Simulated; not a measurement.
**ZnSe: one input, then a changed one**

The cell is COD entry 9008857, as deposited and not checked against the literature; nothing was relaxed. The listed cell was then made from it by scaling, straining or moving an atom.

First run: DFT, PBE, PAW with the program's default frozen-core files, scalar-relativistic.

Command: `dft run input.yaml --threads 1 --pin off --max-ram 2048MiB --backend cpu --events-out ev --progress --plain --runs-dir out` The run took 17 s on 1 thread of Intel(R) Xeon(R) Platinum 8259CL CPU @ 2.50GHz (Skylake/Cascade Lake) (shared host).

```yaml
crystal:
  lattice:
    - [0.0, 2.8338, 2.8338]
    - [2.8338, 0.0, 2.8338]
    - [2.8338, 2.8338, 0.0]
  atoms:
    - { symbol: Zn, position: [0.0, 0.0, 0.0] }
    - { symbol: Se, position: [0.75, 0.75, 0.7624761804] }
kpoints:
  mp_grid: { grid: [8, 8, 8] }
scf:
  occupations: { method: fermi_dirac, width: 0.03 }
hamiltonian:
  xc: pbe
  pseudopotentials: { kind: paw }
output:
  forces: true
  stress: true
  eigenvalues: true
  efg: { contact_densities: true }
  write_density: true
  write_potential: true
  elf: true
  volumetric_format: npy
```

Result: converged; pressure 2.17 GPa; largest force 0.282 eV/Å; gap on the k mesh 1.24 eV; 6 SCF iterations.

The input is then changed:

```diff
@@ -14,4 +14,5 @@
   xc: pbe
   pseudopotentials: { kind: paw }
+  dispersion: d3bj
 output:
   forces: true
```

Q: What does the second run give?

A: It converged; pressure -0.35 GPa; largest force 0.282 eV/Å; gap on the k mesh 1.24 eV; 6 SCF iterations.

The results part of its log:

```
SCF 1 converged in 6 iterations: F = -8790.163959 eV  dr2 = 6.16e-9
  Residual-converged pass: ⟨swp⟩=1.0  Hψ=3303  notcnv=0  max |occ|·‖R‖ = 7.0e-9 eV (tolerance 1.0e-8 eV)  dr2=6.16e-9  dr2_onsite=6.23e-9  max |Δocc| = 8.0e-19
  greatest PAW one-centre occupation: 1.000 electrons in one spin orbital (limit 2), on the Se atom at site 1 (counted from 0), in its partial waves of l = 2
SCF converged after 6 iterations
Free energy (F): -8790.163959 eV
Harris-Foulkes:  -8790.163959 eV  (|F-HF|=8.42e-9)
Internal energy: -8790.163959 eV  (E = F + TS)
E sigma→0 (E₀):  -8790.163959 eV
Fermi energy:    7.452721 eV
--- Per-component energies (eV) ---
  E_band       = -381.478956
  E_kinetic    = 250.159141
  E_local      = -4391.500676  (includes V_loc(G=0)·N_el)
  E_nonlocal   = 18.341800
  E_hartree    = 2034.945752
  E_xc         = -241.526185
  E_vxc        = -150.321352  (∫ρ·V_xc dr)
  E_paw        = -3739.313462  (= ΣΔE_a)
  E_vpaw       = -178.048731  (= ΣTr[D̂ρ^β])
  E_aug_tail   = -0.000898  (compensation charges beyond the density's cutoff)
  E_ewald      = -2720.624714
  E_disp       = -0.644715  (pairwise vdW)
  E_smearing   = -0.000000  (= −TS)
  E_closure    = 0.000000  (closes the sum)
  Σ components = -8790.163959   (vs F -8790.163959, Δ=0.00e0)
--- Forces (eV/Å), atoms counted from 1 ---
  atom   1  Zn     0.19836436     0.19836436     0.02567609
  atom   2  Se    -0.19836780    -0.19836780    -0.02567540
  max |Σ_I F_I| component: 3.44e-6 eV/Å
--- Stress (GPa, compression-positive) ---
       -0.360746       0.085139       0.715914
        0.085139      -0.360746       0.715914
        0.715914       0.715914      -0.326960
  P = ⅓ Tr σ = -0.3495 GPa (-3.495 kbar)
--- PAW observables at the nuclei: V_zz in 10²¹ V/m², potentials from the cell's mean, atoms counted from 1 ---
  atom   1  Zn V_zz =    -1.085459   η = 0.9628   by run symmetry: allowed
            electrostatic potential = -3941.942782 V   contact ρ = 166606.841256 e/Å³
  atom   2  Se V_zz =    -1.143815   η = 0.9131   by run symmetry: allowed
            electrostatic potential = -4709.565089 V   contact ρ = 262873.377261 e/Å³
--- Band table (eV; the first three rows and the last of 150) ---
  k-point 0: bands = ["-40.0759", "-40.0737", "-40.0683", "-40.0652", "-40.0644", "-6.4860", "0.2079", "0.2355", "0.2635", "0.6070", "0.6074", "6.7180", "6.7805", "6.8306", "8.0680", "12.5569", "12.5861", "12.6366"]
  k-point 1: bands = ["-40.0759", "-40.0737", "-40.0683", "-40.0652", "-40.0644", "-6.3869", "0.2226", "0.2487", "0.2718", "0.6060", "0.6068", "5.5130", "6.5735", "6.6391", "9.0383", "12.5038", "12.8133", "12.8861"]
  k-point 2: bands = ["-40.0759", "-40.0737", "-40.0683", "-40.0651", "-40.0643", "-6.1298", "0.2565", "0.2769", "0.3287", "0.6080", "0.6103", "3.7960", "6.2559", "6.3361", "9.4771", "13.1306", "13.2478", "13.3437"]
  k-point 149: bands = ["-40.0759", "-40.0734", "-40.0681", "-40.0652", "-40.0645", "-5.6832", "0.3432", "0.3501", "0.6208", "0.6249", "0.7553", "1.4591", "5.8514", "5.9485", "9.3937", "13.1311", "13.2989", "15.3883"]
```
